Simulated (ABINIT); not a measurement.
# Ta2Se (P4/nmm) in ABINIT: optical spectrum with LDA

Aim: the optical spectrum of Ta2Se with LDA.

All numbers are computed with ABINIT 10.8.3 (patched build); they aren't measurements. Logs are shortened: lines on timing, memory, paths and dates and some standing lists are left out, and cuts for length are marked. The log counts tension as positive stress, the text compression.

## 1. The structure

Symmetry: P4/nmm, No. 129, tetragonal system. Conventional cell: a = 3.375 Å, b = 3.375 Å, c = 9.832 Å, α = 90.00°, β = 90.00°, γ = 90.00°. Ta (site symmetry 4mm) is surrounded by 9 Ta at 2.83 to 3.17 Å and 1 Se at 2.84 Å. Around Ta (site symmetry 4mm) lie 4 Se at 2.67 Å and 4 Ta at 2.90 Å. Se (site symmetry 4mm) has 5 Ta at 2.67 to 2.84 Å as nearest neighbours.

## 2. Optical spectrum, LDA

run.abi reads:

```
ndtset 3

pp_dirpath "./"
pseudos "Ta.upf, Se.upf"

acell 3*1.0 Angstrom
rprim
     3.3750000000     0.0000000000     0.0000000000
     0.0000000000     3.3750000000     0.0000000000
     0.0000000000     0.0000000000     9.8320000000
ntypat 2
znucl 73 34
natom 6
typat 1 1 1 1 2 2
xred
            0.0            1/2   0.9224000000
            1/2            0.0   0.0776000000
            0.0            1/2   0.2447000000
            1/2            0.0   0.7553000000
            0.0            1/2   0.6335000000
            1/2            0.0   0.3665000000

ecut 40.0

ngkpt 8 8 4
nshiftk 1
shiftk 0.5 0.5 0.5
istwfk *1

ixc 7

occopt 3
tsmear 0.05 eV

nstep 80

iomode 3
prteig 0
prtebands 0

nband1 51
tolvrs1 1.0e-12
prtden1 1
prtwf1 0
kptopt1 1

iscf2 -3
getden2 1
nband2 58
nbdbuf2 4
tolwfr2 1.0e-12
nstep2 120
prtden2 0
kptopt2 1

optdriver3 8
wfk_task3 "wfk_optics_fullbz"
getwfk3 2
nband3 54
kptopt3 1
prtevk3 1
inclvkb3 2
```

optic.abi reads:

```
&FILES
 ddkfile_1 = 'runo_DS3_1_EVK.nc',
 ddkfile_2 = 'runo_DS3_2_EVK.nc',
 ddkfile_3 = 'runo_DS3_3_EVK.nc',
 wfkfile = 'runo_DS3_WFK.nc'
/
&PARAMETERS
 broadening = 0.003675,
 domega = 0.002,
 maxomega = 0.8,
 scissor = 0.000000,
 tolerance = 0.002
/
&COMPUTATIONS
 num_lin_comp = 2,
 lin_comp = 11,33,
 num_nonlin_comp = 0
/
```

Potentials or basis: PseudoDojo NC SR LDA v0.4.1 standard.

Launch:

```console
mpirun --bind-to none -np 4 abinit run.abi > log 2>&1
optic optic.abi > optic.log 2>&1
```

run.abo:

```text
.Version 10.8.3 of ABINIT
 DATASET    1 : space group P4/n m m (#129); Bravais tP (primitive tetrag.)
================================================================================
 Values of the parameters that define the memory need for DATASET  1.
     intxc =       0    ionmov =       0      iscf =       7    lmnmax =       8
     lnmax =       8     mgfft =     108  mpssoang =       4    mqgrid =    5290
     natom =       6  nloc_mem =       1    nspden =       1   nspinor =       1
    nsppol =       1      nsym =      16    n1xccc =    2501    ntypat =       2
    occopt =       3   xclevel =       1
       mpw =        9160          nfft =      172800          nkpt =          20
================================================================================
================================================================================
[... 13 lines left out ...]
 DATASET    3 : space group P4/n m m (#129); Bravais tP (primitive tetrag.)
================================================================================
 Values of the parameters that define the memory need for DATASET  3.
     intxc =       0    ionmov =       0      iscf =       7    lmnmax =       8
     lnmax =       8     mgfft =     108  mpssoang =       4    mqgrid =    5290
     natom =       6  nloc_mem =       1    nspden =       1   nspinor =       1
    nsppol =       1      nsym =      16    n1xccc =    2501    ntypat =       2
    occopt =       3   xclevel =       1
       mpw =        9160          nfft =      172800          nkpt =          20
================================================================================
================================================================================

--------------------------------------------------------------------------------
------------- Echo of variables that govern the present computation ------------
--------------------------------------------------------------------------------
 -outvars: echo values of preprocessed input variables --------
            acell      1.8897261259E+00  1.8897261259E+00  1.8897261259E+00 Bohr
              amu      1.80947900E+02  7.89600000E+01
             ecut      4.00000000E+01 Hartree
           getden1          0
           getden2          1
           getden3          0
           getwfk1          0
           getwfk2          0
           getwfk3          2
             iscf1          7
             iscf2         -3
             iscf3          7
              ixc           7
           jdtset        1    2    3
         kptrlatt        8    0    0      0    8    0      0    0    4
          kptrlen      5.10226054E+01
            natom           6
            nband1         51
            nband2         58
            nband3         54
           nbdbuf1          0
           nbdbuf2          4
           nbdbuf3          0
           ndtset           3
            ngfft          40      40     108
[... 428 lines left out ...]

--- !EnergyTermsDC
iteration_state     : {dtset: 2, }
comment             : '"Double-counting" decomposition of free energy'
band_energy         : -5.64306803334906E+01
Ewald energy        : -3.34409674429392E+02
psp_core            :  1.59344915428566E+01
xc_dc               : -1.28215907265449E+02
internal            : -5.03121770485474E+02
'-kT*entropy'       : -1.10346054423738E-03
total_energy_dc     : -5.03122873946019E+02
...

================================================================================
== DATASET  3 ==================================================================

--- !DatasetInfo
iteration_state: {dtset: 3, }
dimensions: {natom: 6, nkpt: 20, mband: 54, nsppol: 1, nspinor: 1, nspden: 1, mpw: 9160, }
cutoff_energies: {ecut:  40.0, pawecutdg:  -1.0, }
electrons: {nelect:   8.40000000E+01, charge:   0.00000000E+00, occopt:   3.00000000E+00, tsmear:   1.83746611E-03, }
meta: {optdriver: 8, wfk_task: 7, }
...

 mkfilename : getwfk/=0, take file _WFK from output of DATASET   2.

 Exchange-correlation functional for the present dataset will be:
  LDA: Perdew-Wang 92 LSD fit to Ceperley-Alder data - ixc=7
  J.P.Perdew and Y.Wang, PRB 45, 13244 (1992)

--------------------------------------------------------------------------------

 Computation of velocity matrix elements (DDK)

 Parameters extracted from the Abinit header:
    ecut:     40.0
    nkpt:    256
    mband:   58
    nsppol:  1
    nspinor: 1
    useylm:  0
    inclvkb: 2
    bmin: 1, bmax: 58
    Computing diagonal and off-diagonal matrix elements
    Between band index bmin: 1, bmax: 58

== END DATASET(S) ==============================================================
================================================================================

 -outvars: echo values of variables after computation  --------
            acell      1.8897261259E+00  1.8897261259E+00  1.8897261259E+00 Bohr
           etotal1    -5.0312287395E+02
           etotal2    -5.0312287395E+02
           etotal3     0.0000000000E+00
            fcart1     5.1536693004E-32 -0.0000000000E+00  2.5338439653E-03
                       5.1536693004E-32 -0.0000000000E+00 -2.5338439653E-03
                       5.1536693004E-32 -0.0000000000E+00 -6.0427467215E-03
                       5.1536693004E-32 -0.0000000000E+00  6.0427467215E-03
                       5.1536693004E-32 -0.0000000000E+00  7.2622887446E-03
                      -2.5768346502E-31 -0.0000000000E+00 -7.2622887446E-03
            fcart3     0.0000000000E+00  0.0000000000E+00  0.0000000000E+00
                       0.0000000000E+00  0.0000000000E+00  0.0000000000E+00
                       0.0000000000E+00  0.0000000000E+00  0.0000000000E+00
                       0.0000000000E+00  0.0000000000E+00  0.0000000000E+00
                       0.0000000000E+00  0.0000000000E+00  0.0000000000E+00
                       0.0000000000E+00  0.0000000000E+00  0.0000000000E+00
            rprim      3.3750000000E+00  0.0000000000E+00  0.0000000000E+00
                       0.0000000000E+00  3.3750000000E+00  0.0000000000E+00
                       0.0000000000E+00  0.0000000000E+00  9.8320000000E+00
           strten1     2.6596035626E-04  2.6596035626E-04  2.5486609905E-04
                       0.0000000000E+00  0.0000000000E+00  0.0000000000E+00
           strten3     0.0000000000E+00  0.0000000000E+00  0.0000000000E+00
                       0.0000000000E+00  0.0000000000E+00  0.0000000000E+00
           xangst      0.0000000000E+00  1.6875000000E+00  9.0690368000E+00
                       1.6875000000E+00  0.0000000000E+00  7.6296320000E-01
                       0.0000000000E+00  1.6875000000E+00  2.4058904000E+00
                       1.6875000000E+00  0.0000000000E+00  7.4261096000E+00
                       0.0000000000E+00  1.6875000000E+00  6.2285720000E+00
                       1.6875000000E+00  0.0000000000E+00  3.6034280000E+00
             xred      0.0000000000E+00  5.0000000000E-01  9.2240000000E-01
                       5.0000000000E-01  0.0000000000E+00  7.7600000000E-02
                       0.0000000000E+00  5.0000000000E-01  2.4470000000E-01
                       5.0000000000E-01  0.0000000000E+00  7.5530000000E-01
                       0.0000000000E+00  5.0000000000E-01  6.3350000000E-01
                       5.0000000000E-01  0.0000000000E+00  3.6650000000E-01
 Calculation completed.
```

Wall time 8.8 min (4 MPI ranks of Intel Xeon Platinum 8259CL at 2.50GHz (Skylake/Cascade Lake), shared host); peak memory 3 GiB.

What came out:

| Property | Result |
| --- | --- |
| Free energy | -13690.6709 eV |
| Pressure | -7.7 GPa |
| Largest force | 0.373 eV/Å |

Forces on the atoms (eV/Å):
```
Ta   0.000  0.000  0.130
Ta   0.000  0.000 -0.130
Ta   0.000  0.000 -0.311
Ta   0.000  0.000  0.311
Se   0.000  0.000  0.373
Se   0.000  0.000 -0.373
```

Dielectric function (mean over the directions given):
```csv
energy (eV),real part,imaginary part
0.33,69.59,54.00
1.31,6.78,38.85
2.29,5.28,16.65
3.37,4.34,14.18
4.35,0.65,14.16
5.44,-3.72,12.84
6.42,-4.89,9.14
7.51,-4.91,5.70
8.49,-4.14,4.16
9.58,-3.60,2.65
10.56,-3.32,1.50
11.65,-2.32,0.72
12.63,-1.57,0.30
13.71,-1.05,0.11
14.69,-0.61,0.06
15.78,-0.30,0.06
16.76,-0.12,0.09
17.85,0.02,0.05
18.83,0.16,0.02
19.92,0.30,0.02
```

Caveat: the intraband (Drude) term is left out; spectra need much finer meshes, so this one isn't converged; independent-particle spectra lack excitons.
